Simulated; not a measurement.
**Nb₂N: a line through a two-coordinate scan**

How does the energy of Nb₂N (P-3m1, No. 164; 3 atoms in the cell) vary with lattice constant c, at lattice constant a (and b) = 3.223 Å?

Program: an electronic-structure code. Level of theory: DFT PBEsol, scalar-relativistic, plane waves, PAW. These are calculated values, not measurements.

44 further runs of the same task are left out: 1 that didn't finish, 43 set aside as unsound or not needed. Runs told in other sessions of the task aren't counted.

## (1) The system as given

Symmetry: P-3m1, No. 164, trigonal system. Conventional cell: a = 3.114 Å, b = 3.114 Å, c = 4.799 Å, α = 90.00°, β = 90.00°, γ = 120.00°. Nb (site symmetry 3m) has 3 N at 2.15 Å in its first shell of neighbours. N (site symmetry -3m) has 6 Nb at 2.15 Å in its first shell of neighbours.

Coordinates:

```cif
data_structure
_symmetry_space_group_name_H-M 'P-3m1'
_symmetry_Int_Tables_number 164
_cell_length_a 3.1142
_cell_length_b 3.1142
_cell_length_c 4.7993
_cell_angle_alpha 90.000
_cell_angle_beta 90.000
_cell_angle_gamma 120.000
_cell_volume 40.31
loop_
_atom_site_label
_atom_site_type_symbol
_atom_site_symmetry_multiplicity
_atom_site_Wyckoff_symbol
_atom_site_fract_x
_atom_site_fract_y
_atom_site_fract_z
_atom_site_occupancy
Nb1 Nb 2 d 0.66667 0.33333 0.25388 1
N1 N 1 b 0.00000 0.00000 0.50000 1
```

It goes back to an entry of the Materials Project, which need not be the stable form.

This cell was relaxed beforehand with the same method: volume 13.44 Å³/atom, gap on the mesh none (metal).

## (2) Plan of the line

The energy is mapped over the lattice constants a and c of the conventional cell.

First coordinate, lattice constant a (and b): 9 values from 2.896 to 3.332 Å. Second coordinate, lattice constant c: 9 values from 4.56 to 5.04 Å.

Nothing else is relaxed (fractional coordinates fixed). Energies count from the relaxed crystal. Points are written as (first, second).

## (3) Grid point (3.223 Å, 4.56 Å)

Contents of input.yaml:

```yaml
crystal:
  lattice:
    - [3.2232, 0.0, 0.0]
    - [-1.6116, 2.7913730815, 0.0]
    - [0.0, 0.0, 4.5593]
  atoms:
    - { symbol: Nb, position: [0.6666666667, 0.3333333333, 0.2538753011] }
    - { symbol: Nb, position: [0.3333333333, 0.6666666667, 0.7461246989] }
    - { symbol: "N", position: [0.0, 0.0, 0.5] }
basis:
  ecutwfc: 520.0
kpoints:
  mp_grid: { grid: [15, 15, 8] }
hamiltonian:
  xc: pbesol
  pseudopotentials: { kind: paw, paw: { folder: soft_1 } }
scf:
  occupations: { method: gaussian, width: 0.15 }
output:
  forces: true
  stress: true
  eigenvalues: true
```

Started as:

```sh
dft run input.yaml --threads 2 --pin off --max-ram 4096MiB --backend cpu --events-out ev --progress --plain --runs-dir out
```

Standard output, cut to the lines that bear on the results:

```text
Warning: <dir> the record states the generating functional pbe (its physics header spells it `PBE`), which answers neither for hamiltonian.xc's functional nor for the pbesol family's — results may be inconsistent (PPs are generated against a specific XC)
[...]
Warning: RAYON_NUM_THREADS=2 ignored (pool sized by the plan → 2); use --threads N
[...]
Pseudopotentials: kind: paw
Pseudopotential: Nb, paw, valence charge 13, recommended cutoff 420 eV (normal), <dir>
Pseudopotential: N, paw, valence charge 5, recommended cutoff 420 eV (normal), <dir>
Functional definition: PBEsol
[...]
Crystal: 3 atoms, lattice volume = 41.021 Å³
Basis set: ecut = 520 eV, 1079 PW (Γ), exchange–correlation on 48×48×72 points (8 copies of the dense FFT grid, shifted against one another)
Bands: 20, of which v1, the nominal top of the filled ones, is band 16 counted from 1 (15 counted from 0)
Symmetry: 12 space group operations
Space group: P-3m1 (ITA 164), of the structure as read, at distance tolerance 3.4e-5 Å
k-points: 192 of 1800
[...]
SCF iter   1: F=—  HF=-9373.200789 eV  |F-HF|=—  |Δ(HF+E_count)|=         —  Δρ=7.59e-2  dr2=3.29e0  ethr=3.10e-3  ⟨swp⟩=5.0  Hψ=15723  notcnv=0
[...]
SCF iter   8: F=-9372.116043 eV  HF=-9372.116043 eV  |F-HF|=2.51e-10  |Δ(HF+E_count)|=   5.93e-8  Δρ=2.29e-6  dr2=7.47e-10  ethr=1.19e-10  ⟨swp⟩=1.8  Hψ=11857  notcnv=0
[...]
SCF converged after 8 iterations
Free energy (F): -9372.116043 eV
[...]
E sigma→0 (E₀):  -9372.109821 eV
Entropy (-TS):   -0.012445 eV (-4.148 meV/atom)
Fermi energy:    18.091500 eV
[...]
--- Forces (eV/Å), atoms counted from 1 ---
  atom   1  Nb     0.00000000    -0.00000000     0.61583656
  atom   2  Nb    -0.00000000     0.00000000    -0.61583656
  atom   3  N     -0.00000000     0.00000000     0.00000000
[...]
--- Stress (GPa, compression-positive) ---
      -11.453269       0.000000      -0.000000
        0.000000     -11.453269       0.000000
       -0.000000       0.000000       9.761326
  P = ⅓ Tr σ = -4.3817 GPa (-43.817 kbar)
--- Band table (eV; the first three rows and the last of 192) ---
  k-point 0: bands = ["-37.1850", "-36.9423", "-13.8793", "-13.0939", "-13.0939", "-12.8658", "-12.8658", "-12.5566", "2.0496", "10.9030", "12.1100", "12.1100", "15.0756", "17.6374", "17.6374", "18.0639", "18.0639", "18.5916", "18.8858", "19.4973"]
[...]
```

Wall time 6.5 s (2 threads of Arm Neoverse V1, shared host); peak memory 0.42 GiB.

On the map this point reads 53 meV/atom.

## (4) The run at (3.223 Å, 4.62 Å)

input.yaml: that of step 3 with these lines changed.

```diff
@@ -4,3 +4,3 @@
     - [-1.6116, 2.7913730815, 0.0]
-    - [0.0, 0.0, 4.5593]
+    - [0.0, 0.0, 4.6193]
   atoms:
```

Started as:

```sh
dft run input.yaml --threads 2 --pin off --max-ram 4096MiB --backend cpu --events-out ev --progress --plain --runs-dir out
```

Standard output, cut to the lines that bear on the results:

```text
[...]
SCF converged after 8 iterations
Free energy (F): -9372.138952 eV
[...]
E sigma→0 (E₀):  -9372.132788 eV
Entropy (-TS):   -0.012329 eV (-4.110 meV/atom)
Fermi energy:    17.846099 eV
[...]
--- Forces (eV/Å), atoms counted from 1 ---
  atom   1  Nb     0.00000000    -0.00000000     0.62690576
  atom   2  Nb    -0.00000000     0.00000000    -0.62690576
  atom   3  N      0.00000000    -0.00000000     0.00000000
[...]
--- Stress (GPa, compression-positive) ---
      -13.438391       0.000000      -0.000000
        0.000000     -13.438391       0.000000
       -0.000000      -0.000000       3.898479
  P = ⅓ Tr σ = -7.6594 GPa (-76.594 kbar)
--- Band table (eV; the first three rows and the last of 192) ---
  k-point 0: bands = ["-37.4715", "-37.2503", "-14.1311", "-13.3716", "-13.3716", "-13.1647", "-13.1647", "-12.8812", "1.8128", "10.6950", "11.9379", "11.9379", "14.7748", "17.4281", "17.4281", "17.8124", "17.8124", "18.1942", "18.6297", "19.2050"]
[...]
```

Run time: 6.9 s. Hardware: 2 threads of Arm Neoverse V1, shared host; peak memory 0.43 GiB.

Energy on the map's scale: 46 meV/atom.

## (5) Grid point (3.223 Å, 4.68 Å)

input.yaml: that of step 4 with these lines changed.

```diff
@@ -4,3 +4,3 @@
     - [-1.6116, 2.7913730815, 0.0]
-    - [0.0, 0.0, 4.6193]
+    - [0.0, 0.0, 4.6793]
   atoms:
```

Started as:

```sh
dft run input.yaml --threads 2 --pin off --max-ram 4096MiB --backend cpu --events-out ev --progress --plain --runs-dir out
```

Standard output, cut to the lines that bear on the results:

```text
[...]
SCF converged after 8 iterations
Free energy (F): -9372.142735 eV
[...]
E sigma→0 (E₀):  -9372.136522 eV
Entropy (-TS):   -0.012426 eV (-4.142 meV/atom)
Fermi energy:    17.604272 eV
[...]
--- Forces (eV/Å), atoms counted from 1 ---
  atom   1  Nb     0.00000000    -0.00000000     0.64124718
  atom   2  Nb    -0.00000000     0.00000000    -0.64124718
  atom   3  N      0.00000000     0.00000000     0.00000000
[...]
--- Stress (GPa, compression-positive) ---
      -15.270091       0.000000      -0.000000
        0.000000     -15.270091       0.000000
       -0.000000       0.000000      -1.586855
  P = ⅓ Tr σ = -10.7090 GPa (-107.090 kbar)
--- Band table (eV; the first three rows and the last of 192) ---
  k-point 0: bands = ["-37.7525", "-37.5511", "-14.3785", "-13.6442", "-13.6442", "-13.4566", "-13.4566", "-13.1984", "1.5827", "10.4920", "11.7723", "11.7723", "14.4824", "17.2176", "17.2176", "17.5722", "17.5722", "17.8087", "18.3763", "18.9184"]
[...]
```

Wall time 6.5 s (2 threads of Arm Neoverse V1, shared host); peak memory 0.43 GiB.

On the map this point reads 44 meV/atom.

## (6) Point (3.223 Å, 4.74 Å)

input.yaml: that of step 5 with these lines changed.

```diff
@@ -4,3 +4,3 @@
     - [-1.6116, 2.7913730815, 0.0]
-    - [0.0, 0.0, 4.6793]
+    - [0.0, 0.0, 4.7393]
   atoms:
```

Started as:

```sh
dft run input.yaml --threads 2 --pin off --max-ram 4096MiB --backend cpu --events-out ev --progress --plain --runs-dir out
```

Standard output, cut to the lines that bear on the results:

```text
[...]
SCF converged after 8 iterations
Free energy (F): -9372.128749 eV
[...]
E sigma→0 (E₀):  -9372.122250 eV
Entropy (-TS):   -0.012996 eV (-4.332 meV/atom)
Fermi energy:    17.365414 eV
[...]
--- Forces (eV/Å), atoms counted from 1 ---
  atom   1  Nb     0.00000000    -0.00000000     0.65759562
  atom   2  Nb    -0.00000000     0.00000000    -0.65759562
  atom   3  N      0.00000000     0.00000000     0.00000000
[...]
--- Stress (GPa, compression-positive) ---
      -16.993763       0.000000      -0.000000
        0.000000     -16.993763       0.000000
       -0.000000       0.000000      -6.637160
  P = ⅓ Tr σ = -13.5416 GPa (-135.416 kbar)
--- Band table (eV; the first three rows and the last of 192) ---
  k-point 0: bands = ["-38.0282", "-37.8449", "-14.6215", "-13.9118", "-13.9118", "-13.7418", "-13.7418", "-13.5083", "1.3593", "10.2940", "11.6130", "11.6130", "14.1978", "17.0047", "17.0047", "17.3441", "17.3441", "17.4349", "18.1254", "18.6375"]
[...]
```

It took 6.6 s on 2 threads of Arm Neoverse V1, shared host; peak memory 0.43 GiB.

Energy on the map's scale: 49 meV/atom.

## (7) Grid point (3.223 Å, 4.80 Å)

input.yaml: that of step 6 with these lines changed.

```diff
@@ -4,3 +4,3 @@
     - [-1.6116, 2.7913730815, 0.0]
-    - [0.0, 0.0, 4.7393]
+    - [0.0, 0.0, 4.7992969631]
   atoms:
```

Started as:

```sh
dft run input.yaml --threads 2 --pin off --max-ram 4096MiB --backend cpu --events-out ev --progress --plain --runs-dir out
```

Standard output, cut to the lines that bear on the results:

```text
Warning: <dir> the record states the generating functional pbe (its physics header spells it `PBE`), which answers neither for hamiltonian.xc's functional nor for the pbesol family's — results may be inconsistent (PPs are generated against a specific XC)
[...]
Warning: RAYON_NUM_THREADS=2 ignored (pool sized by the plan → 2); use --threads N
[...]
[... 4 set-up lines as earlier in the session ...]
[...]
Crystal: 3 atoms, lattice volume = 43.180 Å³
Basis set: ecut = 520 eV, 1139 PW (Γ), exchange–correlation on 48×48×72 points (8 copies of the dense FFT grid, shifted against one another)
Bands: 20, of which v1, the nominal top of the filled ones, is band 16 counted from 1 (15 counted from 0)
[... 1 set-up line as earlier in the session ...]
Space group: P-3m1 (ITA 164), of the structure as read, at distance tolerance 3.5e-5 Å
k-points: 192 of 1800
[...]
SCF iter   1: F=—  HF=-9373.347234 eV  |F-HF|=—  |Δ(HF+E_count)|=         —  Δρ=7.56e-2  dr2=3.81e0  ethr=3.10e-3  ⟨swp⟩=5.0  Hψ=15517  notcnv=0
[...]
SCF iter   8: F=-9372.098519 eV  HF=-9372.098519 eV  |F-HF|=1.38e-10  |Δ(HF+E_count)|=   5.97e-8  Δρ=2.12e-6  dr2=7.15e-10  ethr=1.34e-10  ⟨swp⟩=2.1  Hψ=12538  notcnv=0
[...]
SCF converged after 8 iterations
Free energy (F): -9372.098519 eV
[...]
E sigma→0 (E₀):  -9372.091677 eV
Entropy (-TS):   -0.013685 eV (-4.562 meV/atom)
Fermi energy:    17.129223 eV
[...]
--- Forces (eV/Å), atoms counted from 1 ---
  atom   1  Nb     0.00000000    -0.00000000     0.67670587
  atom   2  Nb    -0.00000000     0.00000000    -0.67670587
  atom   3  N     -0.00000000     0.00000000     0.00000000
[...]
--- Stress (GPa, compression-positive) ---
      -18.637236       0.000000      -0.000000
        0.000000     -18.637236       0.000000
       -0.000000       0.000000     -11.239704
  P = ⅓ Tr σ = -16.1714 GPa (-161.714 kbar)
--- Band table (eV; the first three rows and the last of 192) ---
  k-point 0: bands = ["-38.2986", "-38.1318", "-14.8601", "-14.1746", "-14.1746", "-14.0206", "-14.0206", "-13.8108", "1.1425", "10.1008", "11.4598", "11.4598", "13.9207", "16.7887", "16.7887", "17.0727", "17.1281", "17.1281", "17.8767", "18.3620"]
[...]
```

It took 6.6 s on 2 threads of Arm Neoverse V1, shared host; peak memory 0.44 GiB.

Energy on the map's scale: 59 meV/atom.

## (8) The run at (3.223 Å, 4.86 Å)

input.yaml: that of step 7 with these lines changed.

```diff
@@ -4,3 +4,3 @@
     - [-1.6116, 2.7913730815, 0.0]
-    - [0.0, 0.0, 4.7992969631]
+    - [0.0, 0.0, 4.8593]
   atoms:
```

Started as:

```sh
dft run input.yaml --threads 2 --pin off --max-ram 4096MiB --backend cpu --events-out ev --progress --plain --runs-dir out
```

Standard output, cut to the lines that bear on the results:

```text
[...]
SCF converged after 8 iterations
Free energy (F): -9372.053394 eV
[...]
E sigma→0 (E₀):  -9372.046366 eV
Entropy (-TS):   -0.014056 eV (-4.685 meV/atom)
Fermi energy:    16.897278 eV
[...]
--- Forces (eV/Å), atoms counted from 1 ---
  atom   1  Nb     0.00000000    -0.00000000     0.70233350
  atom   2  Nb    -0.00000000     0.00000000    -0.70233350
  atom   3  N     -0.00000000    -0.00000000     0.00000000
[...]
--- Stress (GPa, compression-positive) ---
      -20.169817      -0.000000      -0.000000
        0.000000     -20.169817       0.000000
       -0.000000       0.000000     -15.494812
  P = ⅓ Tr σ = -18.6115 GPa (-186.115 kbar)
--- Band table (eV; the first three rows and the last of 192) ---
  k-point 0: bands = ["-38.5639", "-38.4123", "-15.0948", "-14.4326", "-14.4326", "-14.2932", "-14.2932", "-14.1067", "0.9322", "9.9122", "11.3124", "11.3124", "13.6508", "16.5700", "16.5700", "16.7214", "16.9237", "16.9237", "17.6301", "18.0917"]
[...]
```

Run time: 6.9 s. Hardware: 2 threads of Arm Neoverse V1, shared host; peak memory 0.43 GiB.

On the map this point reads 74 meV/atom.

[end of part 1 of 2]
